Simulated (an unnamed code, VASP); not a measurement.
## One calculation of GaSe, two programs

```xyz
4
Lattice="1.8871 1.0895 8.7047 -1.8871 1.0895 8.7047 0.0000 -2.1790 8.7047" Properties=species:S:1:pos:R:3 pbc="T T T"
Ga    0.0000    0.0000   24.8916
Ga    0.0000    0.0000    1.2133
Se    0.0000    0.0000    6.3282
Se    0.0000    0.0000   11.0730
```

Measurements of this composition are mostly on another form, of space group No. 187.

Alike in both runs: task single point; functional r2SCAN; k mesh 6 × 6 × 6; occupations gaussian, width 0.1 eV; no spin polarisation.

|  | VASP | unnamed code |
| --- | --- | --- |
| version | VASP 6.6.1 | unnamed code |
| potentials or method | VASP PAW PBE potentials, release 64 (Ga_d, Se) | scalar-relativistic, plane waves, PAW |
| plane-wave cutoff (eV) | 520 | 500 |
| valence electrons in the cell | 38 | 58 |

```csv
,VASP,unnamed code,unnamed code less VASP
gap on the k mesh at the Fermi level (eV),1.80,1.82,+0.026
least direct gap on the mesh (eV),1.80,1.82,+0.026
pressure (GPa),-0.1,-0.1,-0.08
rms of the force components (eV/Å),0.015,0.020,+0.0047
```

Atom by atom the forces differ by 0.011 eV/Å (rms over components). The two sets of potentials don't hold the same shells in valence.

Caveats: the PAW data sets were made with another functional, which shifts forces and pressure a little (VASP). A k mesh can miss the band edges. r2SCAN opens gaps a little over a GGA but as a rule still falls short of measured ones.
